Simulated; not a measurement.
Input and command of a plane-wave DFT calculation:

```yaml
crystal:
  lattice:
    - [3.1408770487, 0.0, 0.0]
    - [0.0, 3.1408770487, -0.062817541]
    - [0.0, -0.0884767588, 4.42383794]
  atoms:
    - { symbol: Al, position: [0.5, 0.5, 0.5] }
    - { symbol: Ga, position: [0.0, 0.0, 0.0] }
    - { symbol: "N", position: [0.5, 0.0, 0.73826481] }
    - { symbol: "N", position: [0.0, 0.5, 0.26173519] }
basis:
  ecutwfc: 420
kpoints:
  mp_grid: { grid: [8, 8, 6] }
hamiltonian:
  xc: lda
scf:
  occupations: { method: gaussian, width: 0.05 }
output:
  forces: true
  stress: true
  eigenvalues: true
```

```bash
dft run input.yaml --threads 1 --pin off --max-ram 2560MiB --backend cpu --events-out ev --progress --plain --runs-dir out
```

Processor: Oxide Virtual Turin-like Processor (Zen 5), 1 thread, on a host shared with other jobs.

**Question.** How long does it run, and how much memory does it take?

**Answer.** About 5.4 s on 1 thread of Oxide Virtual Turin-like Processor (Zen 5), on a shared host, peak memory 0.43 GiB. It solves 17 bands at 130 k points (the mesh reduced by symmetry) with about 865 plane waves, in 6 SCF iterations.
